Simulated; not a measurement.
**RbAu: do energies and stresses tell the same story?**

Level of theory: DFT PBE, scalar-relativistic, plane waves, PAW.

Plane waves to 420 eV, a k mesh through Γ of 10×10×10 on the computed 2-atom cell and Gaussian smearing (0.01 eV); no spin polarisation.

Relaxed cell: Pm-3m, a = 4.195 Å, b = 4.195 Å, c = 4.195 Å, α = 90.00°, β = 90.00°, γ = 90.00°, 2 atoms in the primitive cell.

Energies at zero smearing and pressures from the stress tensor, at volumes with shape and atoms relaxed:
| V (Å³/atom) | E − E(first) (meV/atom) | P (GPa) |
| --- | --- | --- |
| 32.488 | 0.00 | 2.110 |
| 33.595 | -12.18 | 1.434 |
| 34.703 | -20.09 | 0.870 |
| 35.810 | -24.42 | 0.397 |
| 36.918 | -25.75 | 0.000 |
| 38.026 | -24.56 | -0.334 |
| 39.133 | -21.25 | -0.615 |
| 40.610 | -14.12 | -0.922 |

Q: Check P = −dE/dV between neighbouring volumes, and get the bulk modulus from the pressures alone.

A: With 1 eV/Å³ = 160.2 GPa:
```csv
middle V (Å³/atom),−ΔE/ΔV (GPa),mean P (GPa)
33.042,1.762,1.772
34.149,1.144,1.152
35.257,0.626,0.633
36.364,0.193,0.198
37.472,-0.172,-0.167
38.579,-0.478,-0.475
39.871,-0.774,-0.768
```

The two differ by 0.010 GPa at most. The mean of two end pressures misses the average over a step by about ΔV² P″/12, up to 0.010 GPa here; with that taken off 0.000 GPa remains. Around V = 36.918 Å³/atom, the two neighbours give B = −V ΔP/ΔV = 36.918 × 0.731 / 2.215 = 12.2 GPa, against B0 = 12.1 GPa from the Birch–Murnaghan fit of the energies.

Spin–orbit coupling is left out, which can shift energies with elements as heavy as these.

Wall time of the runs with 2 atoms in the input, where recorded: PBE single point (8 runs), 3.8 to 21 s each on one thread (processor not recorded); PBE cell relaxation, 6.2 s on 4 threads of Arm Neoverse V1. Launch command of the longest: `dft run input.yaml --threads 1 --pin off --max-ram 2560MiB --backend cpu --events-out ev --progress --plain --runs-dir out`. Each time covers all that its run computed. Some hosts were shared with other jobs. The program was a development build.
